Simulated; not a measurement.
# SiO2 (P3_221): band structure with PBE

Aim: the band structure of SiO2 with PBE.

Everything below comes from runs of the program. Logs are shortened: lines on timing, memory, paths and dates and some standing lists are left out, and cuts for length are marked.

### 1 The crystal as given

It takes space group P3_221 (No. 154, trigonal). The conventional cell has a = 4.917 Å, b = 4.917 Å, c = 5.432 Å, α = 90.00°, β = 90.00°, γ = 120.00°. Si (site symmetry 2) is surrounded by 4 O at 1.61 to 1.62 Å. O (site symmetry 1) has 2 Si at 1.61 to 1.62 Å as nearest neighbours.

The cell comes from a database or a generator and needn't be the stable form of this composition.

### 2 Band structure, PBE

The input, input.yaml:

```yaml
crystal:
  lattice:
    - [4.9165578074, 0.0, 0.0]
    - [-2.4582789037, 4.2578639604, 0.0]
    - [0.0, 0.0, 5.4316252501]
  atoms:
    - { symbol: Si, position: [0.46879823, 0.0, 0.6666666667] }
    - { symbol: Si, position: [0.53120177, 0.53120177, 0.0] }
    - { symbol: Si, position: [0.0, 0.46879823, 0.3333333333] }
    - { symbol: O, position: [0.73143979, 0.14453836, 0.4521804] }
    - { symbol: O, position: [0.85546164, 0.58690143, 0.1188470667] }
    - { symbol: O, position: [0.41309857, 0.26856021, 0.7855137333] }
    - { symbol: O, position: [0.26856021, 0.41309857, 0.2144862667] }
    - { symbol: O, position: [0.58690143, 0.85546164, 0.8811529333] }
    - { symbol: O, position: [0.14453836, 0.73143979, 0.5478196] }
hamiltonian:
  xc: pbe
  pseudopotentials: { kind: paw }
kpoints:
  mp_grid: { grid: [6, 6, 5] }
  band_path:
    path:
      - [[0.0, 0.0, 0.0], [0.5, 0.0, 0.0], [0.3333333333, 0.3333333333, 0.0], [0.0, 0.0, 0.0], [0.0, 0.0, 0.5], [0.5, 0.0, 0.5], [0.3333333333, 0.3333333333, 0.5], [0.0, 0.0, 0.5]]
      - [[0.5, 0.0, 0.5], [0.5, 0.0, 0.0]]
      - [[0.3333333333, 0.3333333333, 0.0], [0.3333333333, 0.3333333333, 0.5]]
    npoints: 10
scf:
  occupations: { method: fermi_dirac, width: 0.05 }
  n_extra_bands: 22
output:
  forces: true
  stress: true
  eigenvalues: true
  fatbands: true
```

Potentials or basis: built-in PAW.

The run is started by

```console
dft run input.yaml --threads 4 --pin off --max-ram 11264MiB --backend cpu --events-out ev --progress --plain --runs-dir out
```

Standard output:

```text
Warning: RAYON_NUM_THREADS=4 ignored (pool sized by the plan → 4); use --threads N
scf.n_extra_bands = 22 over 24 filled bands (N_el = 48.0): the run solves 46 bands
Engine: dft, aarch64-unknown-linux-gnu
Pseudopotentials: kind: paw
Pseudopotential: Si, paw, valence charge 4, recommended cutoff 420 eV (normal), Si.paw
Pseudopotential: O, paw, valence charge 6, recommended cutoff 420 eV (normal), O.paw
Functional definition: PBE
  parameter kappa = 0.804
  parameter beta = 0.06672455060314922
  exchange = pbe_x(kappa = kappa, mu = beta*pi^2/3)
  correlation = pbe_c(beta = beta)
Crystal: 9 atoms, lattice volume = 113.706 Å³
Basis set: ecut = 420 eV, 2209 PW (Γ), exchange–correlation on 72×72×80 points (8 copies of the dense FFT grid, shifted against one another)
Bands: 46, of which v1, the nominal top of the filled ones, is band 24 counted from 1 (23 counted from 0)
Symmetry: 6 space group operations
Space group: P3221 (ITA 154), of the structure as read, at distance tolerance 4.8e-5 Å
k-points: 27 of 180 (time reversal used)
Non-local potential: Si, projectors of the file, l = 0: 2, l = 1: 2, l = 2: 2
Non-local potential: O, projectors of the file, l = 0: 2, l = 1: 2, l = 2: 1
PAW form: soft (Blöchl's): semilocal exchange-correlation on the pseudo side does not see the compensation charge
PAW one-centre angular grid: Si, 110 points (default); XC on 64 Gauss nodes
PAW one-centre angular grid: O, 110 points (default); XC on 64 Gauss nodes
Initial density: superposition of atomic densities (neutral atoms: chi_scale 0, normalization atom), corrected by the library's trained network
Initial wavefunctions: pseudopotential atomic-orbital guess
Functional: x = pbe(κ = 0.804, μ = 0.2195149727645171), c = pbe(β = 0.06672455060314922)
SCF iter   1: F=—  HF=-5322.149290 eV  |F-HF|=—  |Δ(HF+E_count)|=         —  Δρ=1.36e-3  dr2=1.13e-3  ethr=1.77e-3  ⟨swp⟩=6.0  Hψ=6463  notcnv=0  defer=234
preconditioner: auto → Resta (q_TF=auto, 2.363 Å⁻¹)  ε∞=2.5  [insulator: Δε(μ)=5.944 eV  Ē_g=19.908 eV  σ=0.050 eV  W_gap=1.00  n_scr=22 (ndim 8)  ℏωp=24.1 eV  f_vac=0.112  D(μ)=0.00/eV (n_scr^D=0)  ε∞_Penn≈2.5]
SCF iter   2: F=—  HF=-5322.151497 eV  |F-HF|=—  |Δ(HF+E_count)|=   2.21e-3  Δρ=6.06e-4  dr2=1.36e-4  ethr=2.36e-6  ⟨swp⟩=2.9  Hψ=2330  notcnv=0  defer=343
SCF iter   3: F=—  HF=-5322.151904 eV  |F-HF|=—  |Δ(HF+E_count)|=   4.07e-4  Δρ=2.76e-4  dr2=3.26e-5  ethr=2.84e-7  ⟨swp⟩=2.2  Hψ=1336  notcnv=0  defer=343
SCF iter   4: F=—  HF=-5322.152034 eV  |F-HF|=—  |Δ(HF+E_count)|=   1.30e-4  Δρ=3.79e-5  dr2=1.04e-6  ethr=6.78e-8  ⟨swp⟩=2.0  Hψ=1476  notcnv=0  defer=343
SCF iter   5: F=—  HF=-5322.152036 eV  |F-HF|=—  |Δ(HF+E_count)|=   2.12e-6  Δρ=1.21e-5  dr2=1.47e-7  ethr=2.16e-9  ⟨swp⟩=2.3  Hψ=1343  notcnv=0  defer=343
SCF iter   6: F=-5322.152037 eV  HF=-5322.152037 eV  |F-HF|=6.69e-9  |Δ(HF+E_count)|=   3.98e-7  Δρ=1.58e-6  dr2=2.25e-9  ethr=2.08e-10  ⟨swp⟩=13.0  Hψ=7550  notcnv=0
SCF 1 converged in 6 iterations: F = -5322.152037 eV  dr2 = 2.25e-9
NSCF: frozen V_eff on 93 k-points
SCF converged after 6 iterations
Free energy (F): -5322.152037 eV
Harris-Foulkes:  -5322.152037 eV  (|F-HF|=6.69e-9)
Internal energy: -5322.152037 eV  (E = F + TS)
E sigma→0 (E₀):  -5322.152037 eV
Fermi energy:    5.552080 eV
--- Per-component energies (eV) ---
  E_band       = -206.591480
  E_kinetic    = 1209.573465
  E_local      = -2955.461744  (includes V_loc(G=0)·N_el)
  E_nonlocal   = 361.078091
  E_hartree    = 1060.209150
  E_xc         = -613.385299
  E_vxc        = -712.054791  (∫ρ·V_xc dr)
  E_paw        = -2494.084194  (= ΣΔE_a)
  E_vpaw       = -230.160775  (= ΣTr[D̂ρ^β])
  E_aug_tail   = 0.015651  (compensation charges beyond the density's cutoff)
  E_ewald      = -1890.097155
  E_smearing   = -0.000000  (= −TS)
  E_closure    = 0.000000  (closes the sum)
  Σ components = -5322.152037   (vs F -5322.152037, Δ=0.00e0)
--- Forces (eV/Å), atoms counted from 1 ---
  atom   1  Si     0.05046385    -0.00000000    -0.00000000
  atom   2  Si    -0.02523193    -0.04370298    -0.00000000
  atom   3  Si    -0.02523193     0.04370298     0.00000000
  atom   4  O      0.13359338    -0.20501786    -0.14428106
  atom   5  O      0.11075398     0.21820419    -0.14428106
  atom   6  O     -0.24434737    -0.01318633    -0.14428106
  atom   7  O      0.11075398    -0.21820419     0.14428106
  atom   8  O      0.13359338     0.20501786     0.14428106
  atom   9  O     -0.24434737     0.01318633     0.14428106
  max |Σ_I F_I| component: 8.33e-17 eV/Å
--- Stress (GPa, compression-positive) ---
        5.621569       0.000000       0.000000
        0.000000       5.621569       0.000000
        0.000000       0.000000       5.429509
  P = ⅓ Tr σ = 5.5575 GPa (55.575 kbar)
--- Band table (eV; the first three rows and the last of 27) ---
  k-point 0: bands = ["-16.8913", "-15.3783", "-15.3783", "-14.7238", "-14.7006", "-14.7006", "-5.7105", "-5.7105", "-2.8966", "-2.8684", "-2.6860", "-2.6860", "-0.4189", "-0.4189", "-0.1794", "0.0541", "1.0276", "1.0276", "1.0542", "1.4911", "1.4911", "1.8153", "2.1904", "2.1904", "8.4399", "11.7883", "11.7883", "12.2276", "12.2276", "13.4474", "14.1198", "14.7028", "15.1050", "15.1050", "15.7422", "15.7422", "16.5708", "17.3841", "17.3884", "17.3884", "17.5283", "17.5283", "19.0765", "19.0765", "20.3097", "21.0103"]
  k-point 1: bands = ["-16.8138", "-15.8192", "-15.0020", "-14.7233", "-14.7112", "-14.6889", "-6.3738", "-4.8922", "-3.0536", "-2.9288", "-2.9049", "-2.3821", "-0.5042", "-0.2314", "-0.1286", "0.1866", "0.8438", "0.9507", "1.0172", "1.1257", "1.4755", "1.9134", "2.2277", "2.3757", "8.8328", "11.6068", "11.8195", "11.8548", "12.5564", "13.4259", "13.6763", "14.7589", "14.7691", "15.0244", "15.6171", "16.1298", "16.3938", "16.9011", "17.3851", "17.6475", "17.7532", "17.9259", "18.6145", "19.6593", "20.1790", "20.1934"]
  k-point 2: bands = ["-16.5895", "-16.2437", "-14.7806", "-14.7217", "-14.7181", "-14.6809", "-6.7475", "-4.0801", "-3.4359", "-3.0499", "-3.0259", "-2.1432", "-0.3526", "-0.1345", "-0.0879", "0.4034", "0.6013", "0.6706", "0.8062", "0.9861", "1.3262", "2.1534", "2.3723", "2.3800", "9.8084", "10.9520", "11.5887", "11.8845", "12.5930", "13.0440", "13.9010", "14.2770", "14.3039", "15.3646", "15.5494", "16.2093", "16.3804", "16.5134", "17.0558", "17.9585", "18.0214", "18.2170", "18.5933", "19.6647", "20.2013", "20.2270"]
  k-point 26: bands = ["-16.3037", "-15.7887", "-15.5738", "-14.8112", "-14.7750", "-14.7462", "-5.4009", "-4.9136", "-4.0211", "-2.7119", "-2.4677", "-2.4440", "-0.7461", "-0.3113", "-0.2834", "0.5315", "0.5607", "0.5951", "1.4274", "1.4298", "1.6018", "1.8239", "1.8720", "2.0644", "11.3842", "12.0559", "12.2344", "12.5475", "12.6748", "12.7307", "13.4662", "13.5962", "14.0772", "14.1382", "14.3991", "14.6799", "15.9778", "16.4833", "17.1826", "18.4542", "18.8090", "19.3670", "19.4080", "19.7513", "20.2282", "20.3660"]
```

Wall time 20 s (4 threads of Arm Neoverse V1, shared host); peak memory 0.54 GiB.

Results:

| Item | Value |
| --- | --- |
| Free energy | -5322.1520 eV |
| Pressure | 5.6 GPa |
| Largest force | 0.284 eV/Å |
| Band gap on the k mesh | 5.95 eV, indirect (least direct gap 6.25 eV) |
| Band gap along the path | 5.95 eV, indirect (least direct gap 6.23 eV) |

Forces in eV/Å, atoms in the order of the input:
```
Si   0.050  0.000  0.000
Si  -0.025 -0.044  0.000
Si  -0.025  0.044  0.000
O    0.134 -0.205 -0.144
O    0.111  0.218 -0.144
O   -0.244 -0.013 -0.144
O    0.111 -0.218  0.144
O    0.134  0.205  0.144
O   -0.244  0.013  0.144
```

Levels at the corners of the path, in eV from the valence-band top:
| point | band 21 | band 22 | band 23 | band 24 | band 25 | band 26 | band 27 | band 28 |
| --- | --- | --- | --- | --- | --- | --- | --- | --- |
| Γ | -1.00 | -0.68 | -0.30 | -0.30 | 5.95 | 9.30 | 9.30 | 9.73 |
| M | -1.01 | -0.76 | -0.27 | -0.03 | 8.21 | 8.95 | 9.65 | 9.71 |
| K | -1.20 | -0.43 | -0.43 | 0.00 | 8.87 | 8.87 | 9.37 | 10.38 |
| Γ | -1.00 | -0.68 | -0.30 | -0.30 | 5.95 | 9.30 | 9.30 | 9.73 |
| A | -1.19 | -0.21 | -0.21 | -0.09 | 7.89 | 7.89 | 9.05 | 9.70 |
| L | -0.87 | -0.84 | -0.59 | -0.18 | 8.82 | 9.32 | 9.66 | 9.83 |
| H | -0.93 | -0.76 | -0.57 | -0.57 | 8.90 | 9.76 | 9.76 | 10.06 |
| A | -1.19 | -0.21 | -0.21 | -0.09 | 7.89 | 7.89 | 9.05 | 9.70 |
| L | -0.87 | -0.84 | -0.59 | -0.18 | 8.82 | 9.32 | 9.66 | 9.83 |
| M | -1.01 | -0.76 | -0.27 | -0.03 | 8.21 | 8.95 | 9.65 | 9.71 |
| K | -1.20 | -0.43 | -0.43 | 0.00 | 8.87 | 8.87 | 9.37 | 10.38 |
| H | -0.93 | -0.76 | -0.57 | -0.57 | 8.90 | 9.76 | 9.76 | 10.06 |

Caveat: the pressure holds a Pulay correction of +0.6 GPa for the finite cutoff. Expect the measured gap to be larger: semilocal functionals such as PBE lack the derivative discontinuity.
